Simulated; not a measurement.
# Co (P6_3/mmc): notebook

One crystal, Co, is run at these levels: LDA; tasks: single point, equation of state.

Program: an electronic-structure code. These are calculated values, not measurements. Logs are shortened: lines on timing, memory, paths and dates and some standing lists are left out, and cuts for length are marked.

### 1 The structure

Symmetry: P6_3/mmc, No. 194, hexagonal system. The conventional cell has a = 2.471 Å, b = 2.471 Å, c = 8.088 Å, α = 90.00°, β = 90.00°, γ = 120.00°. Co (site symmetry -6m2) is surrounded by 12 Co at 2.47 Å. Co (site symmetry -3m) is surrounded by 12 Co at 2.47 Å.

### 2 Single point, LDA, collinear spin, ferromagnetic start, 10.05 Å³/atom (volume scaled by 0.94)

Contents of input.yaml:

```yaml
crystal:
  lattice:
    - [2.4201280013, 0.0, 0.0]
    - [-1.2100640007, 2.0958923296, 0.0]
    - [0.0, 0.0, 7.9231214745]
  atoms:
    - { symbol: Co, position: [0.6666666667, 0.3333333333, 0.75], spin: 2.0 }
    - { symbol: Co, position: [0.0, 0.0, 0.5], spin: 2.0 }
    - { symbol: Co, position: [0.3333333333, 0.6666666667, 0.25], spin: 2.0 }
    - { symbol: Co, position: [0.0, 0.0, 0.0], spin: 2.0 }
kpoints:
  mp_grid: { grid: [12, 12, 4] }
scf:
  occupations: { method: fermi_dirac, width: 0.05 }
hamiltonian:
  xc: lda
  pseudopotentials: { kind: all_electron, lapw: { basis_error: 0.002 } }
magnetization:
  spin_polarized: true
output:
  forces: true
  stress: true
  eigenvalues: true
```

Potentials or basis: all-electron LAPW, scalar-relativistic.

Started as:

```console
$ dft run input.yaml --threads 4 --pin off --max-ram 12288MiB --backend cpu --events-out ev --progress --plain --runs-dir out
```

The program printed:

```text
Warning: RAYON_NUM_THREADS=4 ignored (pool sized by the plan → 4); use --threads N
LAPW: plane waves up to 8.944 Å⁻¹, error target 2.0e-3 eV per atom; small_component_spin mean_spin; Co in spheres of 1.210 Å, 17 of its electrons in bands, Dirac shells [] (how accurate: hamiltonian.pseudopotentials.lapw.basis_error, Limitations)
Engine: dft, aarch64-unknown-linux-gnu
Pseudopotentials: kind: all_electron
Pseudopotential: Co, LAPW, valence charge 17, lapw/all_electron/scalar/gaussian/Co, Koelling and Harmon's equation, gaussian nucleus
Functional definition: SPW92
  exchange = slater_x
  correlation = pw_c
Crystal: 4 atoms, lattice volume = 40.189 Å³
Basis set: ecut = 304.80044142694027 eV, 497 PW (Γ), exchange–correlation at level 2
Bands: 46, of which v1, the nominal top of the filled ones, is band 34 counted from 1 (33 counted from 0)
Symmetry: 24 space group operations
Space group: P63/mmc (ITA 194), of the structure as read, at distance tolerance 3.4e-5 Å
Magnetic group: BNS 194.263 (UNI 1493), of the structure as read, at distance tolerance 3.4e-5 Å
k-points: 57 of 576
Non-local potential: Co, projectors of the file, none
Initial density: superposition of atomic densities (chi_scale 0.1, normalization cell)
Starting moments: Σ|m| = 8 μB on 4 of 4 sites
Initial wavefunctions: plane waves of lowest kinetic energy (no species holds an atomic orbital)
Functional: x = slater, c = lda
iter 1 solved again at ethr=2.92e-5 eV; its pass at ethr=1.00e-1 eV (dr2=1.99e-2 eV) is discarded
SCF iter   1: F=—  HF=-151416.901432 eV  |F-HF|=—  |Δ(HF+E_count)|=         —  Δρ=2.38e-2 (↑2.38e-2 ↓2.37e-2)  dr2=2.00e-2  dr2_m=1.99e-1  M=6.172 μB ∫|m|=6.322 μB  β_m=0.30  ethr=2.92e-5  ⟨swp⟩=3.4  Hψ=40752  notcnv=0
Mixer restart at iter 1: flushing history
preconditioner: auto → none  [metal: Δε(μ)=0.016 eV  Ē_g=10.214 eV  σ=0.050 eV  W_gap=0.08  n_scr=6 (ndim 8)  ℏωp=35.1 eV  f_vac=0.000  D(μ)=4.11/eV (n_scr^D=52)  sad-step TF]
SCF iter   2: F=—  HF=-151417.017326 eV  |F-HF|=—  |Δ(HF+E_count)|=   1.16e-1  Δρ=1.72e-2 (↑1.68e-2 ↓1.72e-2)  dr2=1.31e-2  dr2_m=1.02e-1  M=6.137 μB ∫|m|=6.334 μB  β_m=0.51  ethr=2.92e-5  ⟨swp⟩=2.5  Hψ=14784  notcnv=0
SCF iter   3: F=—  HF=-151417.149978 eV  |F-HF|=—  |Δ(HF+E_count)|=   1.33e-1  Δρ=5.92e-3 (↑5.92e-3 ↓5.70e-3)  dr2=4.92e-3  dr2_m=9.95e-3  M=6.049 μB ∫|m|=6.345 μB  β_m=0.45  ethr=1.92e-5  ⟨swp⟩=3.0  Hψ=17522  notcnv=0
SCF iter   4: F=—  HF=-151417.146200 eV  |F-HF|=—  |Δ(HF+E_count)|=   3.78e-3  Δρ=1.26e-3 (↑7.59e-4 ↓1.26e-3)  dr2=1.46e-3  dr2_m=1.99e-4  M=6.044 μB ∫|m|=6.384 μB  β_m=0.49  ethr=7.23e-6  ⟨swp⟩=3.0  Hψ=15926  notcnv=0
SCF iter   5: F=—  HF=-151417.146934 eV  |F-HF|=—  |Δ(HF+E_count)|=   7.34e-4  Δρ=1.20e-3 (↑5.95e-4 ↓1.20e-3)  dr2=1.43e-3  dr2_m=1.77e-4  M=6.047 μB ∫|m|=6.392 μB  β_m=0.52  ethr=2.15e-6  ⟨swp⟩=2.0  Hψ=14495  notcnv=0
SCF iter   6: F=—  HF=-151417.147670 eV  |F-HF|=—  |Δ(HF+E_count)|=   7.35e-4  Δρ=5.23e-4 (↑3.57e-4 ↓5.23e-4)  dr2=1.51e-4  dr2_m=5.50e-5  M=6.049 μB ∫|m|=6.404 μB  β_m=0.76  ethr=2.10e-6  ⟨swp⟩=2.0  Hψ=14494  notcnv=0
iter 7 solved again at ethr=6.14e-9 eV; its pass at ethr=2.22e-7 eV (dr2=4.17e-6 eV) is discarded
SCF iter   7: F=—  HF=-151417.147973 eV  |F-HF|=—  |Δ(HF+E_count)|=   3.03e-4  Δρ=1.11e-4 (↑7.64e-5 ↓1.11e-4)  dr2=4.17e-6  dr2_m=2.37e-6  M=6.051 μB ∫|m|=6.414 μB  β_m=0.64  ethr=6.14e-9  ⟨swp⟩=2.0  Hψ=24893  notcnv=0
SCF iter   8: F=—  HF=-151417.147980 eV  |F-HF|=—  |Δ(HF+E_count)|=   7.18e-6  Δρ=1.53e-5 (↑1.53e-5 ↓1.04e-5)  dr2=8.58e-8  dr2_m=4.56e-8  M=6.051 μB ∫|m|=6.416 μB  β_m=0.75  ethr=6.13e-9  ⟨swp⟩=2.8  Hψ=14780  notcnv=0
SCF iter   9: F=—  HF=-151417.147981 eV  |F-HF|=—  |Δ(HF+E_count)|=   2.20e-7  Δρ=6.28e-6 (↑2.86e-6 ↓6.28e-6)  dr2=7.20e-8  dr2_m=2.77e-9  M=6.051 μB ∫|m|=6.416 μB  β_m=0.81  ethr=1.26e-10  ⟨swp⟩=3.0  Hψ=15032  notcnv=0
SCF iter  10: F=—  HF=-151417.147981 eV  |F-HF|=—  |Δ(HF+E_count)|=   4.51e-9  Δρ=1.03e-6 (↑4.20e-7 ↓1.03e-6)  dr2=1.70e-9  dr2_m=7.14e-11  M=6.051 μB ∫|m|=6.416 μB  β_m=0.86  ethr=1.06e-10  ⟨swp⟩=2.0  Hψ=14494  notcnv=0
SCF iter  11: F=-151417.147981 eV  HF=-151417.147981 eV  |F-HF|=3.78e-10  |Δ(HF+E_count)|=  5.24e-10  Δρ=2.91e-7 (↑8.23e-8 ↓2.91e-7)  dr2=1.21e-10  dr2_m=4.62e-12  M=6.051 μB ∫|m|=6.416 μB  ethr=2.50e-12  ⟨swp⟩=2.0  Hψ=14494  notcnv=0
SCF 1 converged in 11 iterations: F = -151417.147981 eV  dr2 = 1.21e-10
SCF converged after 11 iterations
Magnetization: 6.0512 μB (37.0256 up, 30.9744 down)
Absolute magnetization: 6.4162 μB (∫|ρ↑−ρ↓|)
Spin contamination: 0.0594 ħ² per cell (⟨S²⟩ above its minimum at these occupations)
Per-site moments (μB) at R_I (Å): [(1.5568739078672795, 1.21006398263715), (1.535628265729395, 1.21006398263715), (1.5568739078672795, 1.21006398263715), (1.535628265729395, 1.21006398263715)]
Free energy (F): -151417.147981 eV
Harris-Foulkes:  -151417.147981 eV  (|F-HF|=3.78e-10)
Internal energy: -151417.114310 eV  (E = F + TS)
E sigma→0 (E₀):  -151417.131145 eV
Entropy (-TS):   -0.033670 eV (-8.418 meV/atom)
Fermi energy:    20.490727 eV
--- Per-component energies (eV) ---
  E_band       = -845.063735
  E_kinetic    = 153602.292013
  E_xc         = -6243.398876
  E_electrostatic = -298776.007447  (all electrons and nuclei)
  E_smearing   = -0.033670  (= −TS)
  E_closure    = 0.000000  (closes the sum)
  E_atoms      = -151379.377210  (free atoms, spherical and without spin; not in F)
  Σ components = -151417.147981   (vs F -151417.147981, Δ=0.00e0)
  Basis errors (estimates in eV, not in F): energy 4.6e-4 per atom: plane waves 4.1e-4 (2.1e-4 summed), levels above the bands 3.3e-110, relativity 3.8e-9, radial functions 5.7e-5, core shells 2.0e-9; eigenvalues (radial functions only) 1.9e-6; not estimated: angular momenta, meshes, grids; target (lapw.basis_error) 2.0e-3; muffin-tin radii Co 1.210 Å
--- Forces (eV/Å), atoms counted from 1 ---
  atom   1  Co    -0.00000000    -0.00000000     0.00000000
  atom   2  Co     0.00000000    -0.00000000     0.00000000
  atom   3  Co     0.00000000     0.00000000     0.00000000
  atom   4  Co     0.00000000    -0.00000000    -0.00000000
  max |Σ_I F_I| component: 9.25e-18 eV/Å
--- Stress (GPa, compression-positive) ---
        0.274213      -0.000000       0.000000
       -0.000000       0.274213       0.000000
        0.000000       0.000000      -3.290319
  P = ⅓ Tr σ = -0.9140 GPa (-9.140 kbar)
--- Band table (eV; the first three rows and the last of 114) ---
  k-point 0 ↑: bands = ["-74.7404", "-74.7137", "-74.6818", "-74.6550", "-38.6001", "-38.4141", "-38.3530", "-38.2099", "-38.2099", "-38.1870", "-38.1870", "-38.1716", "-38.1716", "-38.1634", "-38.1486", "-38.1486", "10.9565", "13.2762", "13.2919", "14.9204", "17.3586", "17.3930", "17.7031", "17.7031", "17.7401", "17.7401", "17.7502", "18.0145", "18.0145", "18.0909", "18.0909", "18.8321", "18.8321", "19.1967", "19.1967", "19.5304", "19.5304", "19.9746", "19.9746", "20.0829", "27.3343", "35.9356", "35.9488", "42.7647", "43.3230", "44.3492"]
  k-point 1 ↑: bands = ["-74.7376", "-74.7198", "-74.6757", "-74.6577", "-38.5841", "-38.4715", "-38.2951", "-38.2077", "-38.2077", "-38.1930", "-38.1930", "-38.1800", "-38.1656", "-38.1656", "-38.1508", "-38.1508", "11.1212", "12.3581", "14.1580", "14.8819", "17.4270", "17.6335", "17.7017", "17.7333", "17.7333", "17.7727", "17.7727", "17.9678", "17.9678", "18.0367", "18.0367", "18.8940", "18.8940", "19.1427", "19.1427", "19.5071", "19.6141", "19.6141", "19.9208", "19.9208", "28.2273", "32.9988", "39.0003", "42.8605", "43.2280", "44.0506"]
  k-point 2 ↑: bands = ["-74.7300", "-74.7300", "-74.6655", "-74.6655", "-38.5386", "-38.5386", "-38.2268", "-38.2268", "-38.2016", "-38.2016", "-38.2016", "-38.2016", "-38.1569", "-38.1569", "-38.1569", "-38.1569", "11.6029", "11.6029", "14.6908", "14.6908", "17.5748", "17.5748", "17.7982", "17.7982", "17.7982", "17.7982", "17.9393", "17.9393", "17.9393", "17.9393", "18.4198", "18.4198", "19.0236", "19.0236", "19.0236", "19.0236", "19.7799", "19.7799", "19.7799", "19.7799", "30.3324", "30.3324", "41.9343", "41.9343", "43.1140", "43.1140"]
  k-point 56 ↓: bands = ["-72.7990", "-72.7990", "-72.7951", "-72.7951", "-36.7300", "-36.7300", "-36.7011", "-36.7011", "-36.6539", "-36.6539", "-36.6307", "-36.6307", "-36.4910", "-36.4910", "-36.4801", "-36.4801", "17.2443", "17.2443", "17.4449", "17.4449", "17.4680", "17.4680", "17.5473", "17.5473", "18.6306", "18.6306", "18.6791", "18.6791", "20.0763", "20.0763", "20.6628", "20.6628", "21.4718", "21.4718", "21.6182", "21.6182", "26.6473", "26.6473", "27.2331", "27.2331", "27.9026", "27.9026", "30.8475", "30.8475", "32.7094", "32.7094"]
```

It took 29 s on 4 threads of Arm Neoverse V1, shared host; peak memory 0.84 GiB.

What came out:

| Property | Result |
| --- | --- |
| Free energy | -151417.1480 eV |
| Pressure | -0.9 GPa |
| Band gap on the k mesh | none (metal or under the smearing width) |
| Net moment | 6.05 μB per cell |
| Absolute moment | 6.42 μB per cell |
| Site moments | Co +1.56, +1.54 μB |

### 3 Single point, LDA, collinear spin, ferromagnetic start, 10.26 Å³/atom (volume scaled by 0.96)

input.yaml, as its differences from that of step 2:

```diff
@@ -2,5 +2,5 @@
   lattice:
-    - [2.4201280013, 0.0, 0.0]
-    - [-1.2100640007, 2.0958923296, 0.0]
-    - [0.0, 0.0, 7.9231214745]
+    - [2.4371717178, 0.0, 0.0]
+    - [-1.2185858589, 2.110652621, 0.0]
+    - [0.0, 0.0, 7.978919943]
   atoms:
```

Potentials or basis: all-electron LAPW, scalar-relativistic.

Started as:

```console
$ dft run input.yaml --threads 4 --pin off --max-ram 12288MiB --backend cpu --events-out ev --progress --plain --runs-dir out
```

It took 29 s on 4 threads of Arm Neoverse V1, shared host; peak memory 0.83 GiB.

The run converged. Its results:

- Free energy: -151417.1287 eV
- Pressure: -6.2 GPa
- Band gap on the k mesh: none (metal or under the smearing width)
- Net moment: 6.14 μB per cell
- Absolute moment: 6.52 μB per cell
- Site moments: Co +1.58, +1.56 μB

### 4 Single point, LDA, collinear spin, ferromagnetic start, 10.47 Å³/atom (volume scaled by 0.98)

input.yaml, as its differences from that of step 3:

```diff
@@ -2,5 +2,5 @@
   lattice:
-    - [2.4371717178, 0.0, 0.0]
-    - [-1.2185858589, 2.110652621, 0.0]
-    - [0.0, 0.0, 7.978919943]
+    - [2.4539803297, 0.0, 0.0]
+    - [-1.2269901649, 2.125209306, 0.0]
+    - [0.0, 0.0, 8.033948716]
   atoms:
```

Started as:

```console
$ dft run input.yaml --threads 4 --pin off --max-ram 12288MiB --backend cpu --events-out ev --progress --plain --runs-dir out
```

Wall time 29 s (4 threads of Arm Neoverse V1, shared host); peak memory 0.84 GiB.

The run converged. Its results:

```yaml
Free_energy: -151417.0831 eV
Pressure: -10.8 GPa
Band_gap_on_the_k_mesh: none (metal or under the smearing width)
Net_moment: 6.24 μB per cell
Absolute_moment: 6.63 μB per cell
Site_moments: Co +1.60, +1.59 μB
```

### 5 Single point, LDA, collinear spin, ferromagnetic start, 10.69 Å³/atom

input.yaml, as its differences from that of step 4:

```diff
@@ -2,5 +2,5 @@
   lattice:
-    - [2.4539803297, 0.0, 0.0]
-    - [-1.2269901649, 2.125209306, 0.0]
-    - [0.0, 0.0, 8.033948716]
+    - [2.4705617809, 0.0, 0.0]
+    - [-1.2352808905, 2.1395692639, 0.0]
+    - [0.0, 0.0, 8.0882338]
   atoms:
```

Started as:

```console
$ dft run input.yaml --threads 4 --pin off --max-ram 12288MiB --backend cpu --events-out ev --progress --plain --runs-dir out
```

Wall time 31 s (4 threads of Arm Neoverse V1, shared host); peak memory 0.83 GiB.

It converged, with:

* Free energy: -151417.0147 eV
* Pressure: -14.7 GPa
* Band gap on the k mesh: none (metal or under the smearing width)
* Net moment: 6.36 μB per cell
* Absolute moment: 6.76 μB per cell
* Site moments: Co +1.63, +1.62 μB

### 6 Single point, LDA, collinear spin, ferromagnetic start, 10.90 Å³/atom (volume scaled by 1.02)

input.yaml, as its differences from that of step 5:

```diff
@@ -2,5 +2,5 @@
   lattice:
-    - [2.4705617809, 0.0, 0.0]
-    - [-1.2352808905, 2.1395692639, 0.0]
-    - [0.0, 0.0, 8.0882338]
+    - [2.486923594, 0.0, 0.0]
+    - [-1.2434617971, 2.1537390097, 0.0]
+    - [0.0, 0.0, 8.1417998233]
   atoms:
```

Potentials or basis: all-electron LAPW, scalar-relativistic.

Started as:

```console
$ dft run input.yaml --threads 4 --pin off --max-ram 12288MiB --backend cpu --events-out ev --progress --plain --runs-dir out
```

It took 34 s on 4 threads of Arm Neoverse V1, shared host; peak memory 0.83 GiB.

The run converged. Its results:

| Property | Result |
| --- | --- |
| Free energy | -151416.9266 eV |
| Pressure | -18.2 GPa |
| Band gap on the k mesh | none (metal or under the smearing width) |
| Net moment | 6.48 μB per cell |
| Absolute moment | 6.89 μB per cell |
| Site moments | Co +1.66, +1.65 μB |

### 7 Single point, LDA, collinear spin, ferromagnetic start, 11.12 Å³/atom (volume scaled by 1.04)

input.yaml, as its differences from that of step 6:

```diff
@@ -2,5 +2,5 @@
   lattice:
-    - [2.486923594, 0.0, 0.0]
-    - [-1.2434617971, 2.1537390097, 0.0]
-    - [0.0, 0.0, 8.1417998233]
+    - [2.503072901, 0.0, 0.0]
+    - [-1.2515364506, 2.1677247198, 0.0]
+    - [0.0, 0.0, 8.1946701348]
   atoms:
```

Started as:

```console
$ dft run input.yaml --threads 4 --pin off --max-ram 12288MiB --backend cpu --events-out ev --progress --plain --runs-dir out
```

Run time: 30 s. Hardware: 4 threads of Arm Neoverse V1, shared host; peak memory 0.83 GiB.

It converged, with:

```yaml
Free_energy: -151416.8208 eV
Pressure: -21.4 GPa
Band_gap_on_the_k_mesh: none (metal or under the smearing width)
Net_moment: 6.57 μB per cell
Absolute_moment: 7.00 μB per cell
Site_moments: Co +1.69, +1.67 μB
```

### 8 Single point, LDA, collinear spin, ferromagnetic start, 11.33 Å³/atom (volume scaled by 1.06)

input.yaml, as its differences from that of step 7:

```diff
@@ -2,5 +2,5 @@
   lattice:
-    - [2.503072901, 0.0, 0.0]
-    - [-1.2515364506, 2.1677247198, 0.0]
-    - [0.0, 0.0, 8.1946701348]
+    - [2.5190164704, 0.0, 0.0]
+    - [-1.2595082352, 2.1815322559, 0.0]
+    - [0.0, 0.0, 8.2468668932]
   atoms:
```

Started as:

```console
$ dft run input.yaml --threads 4 --pin off --max-ram 12288MiB --backend cpu --events-out ev --progress --plain --runs-dir out
```

It took 30 s on 4 threads of Arm Neoverse V1, shared host; peak memory 0.83 GiB.

It converged, with:

```
Free energy            : -151416.6989 eV
Pressure               : -24.2 GPa
Band gap on the k mesh : none (metal or under the smearing width)
Net moment             : 6.64 μB per cell
Absolute moment        : 7.08 μB per cell
Site moments           : Co +1.71, +1.69 μB
```

### 9 Equation of state, LDA, collinear spin, ferromagnetic start

Potentials or basis: all-electron LAPW, scalar-relativistic.

This step only gathers the single runs of the series.

What came out:

```yaml
Equilibrium_volume: "10.01 Å³/atom (rough: see the caveat)"
Bulk_modulus_at_fixed_shape_and_positions: 263 GPa (rough)
```

Energy against volume, from the lowest point:
| volume (Å³/atom) | energy (meV/atom) |
| --- | --- |
| 10.047 | 0.00 |
| 10.261 | 4.83 |
| 10.475 | 16.22 |
| 10.688 | 33.31 |
| 10.902 | 55.35 |
| 11.116 | 81.80 |
| 11.330 | 112.26 |

Caveat: the minimum lies near or beyond the end of the volumes run; the cell was scaled at fixed shape and fractional positions, which overstates the stiffness of a crystal with free parameters, most of all of layers and chains.

### 10 For comparison

An earlier run on the cell as given: functional PBEsol; potentials or basis all-electron LAPW, scalar-relativistic; cutoff 314 eV (chosen from the basis error); basis error allowed 0.001 eV/atom; k mesh 12 × 12 × 4; occupations fermi-dirac, width 0.05 eV; collinear spin, ferromagnetic start; starting moments [2.0, 2.0, 2.0, 2.0] μB.

- Pressure: -5.8 GPa
- Band gap on the k mesh: none (metal or under the smearing width)
- Net moment: 6.59 μB per cell
- Absolute moment: 7.13 μB per cell
- Site moments: Co +1.70, +1.69 μB
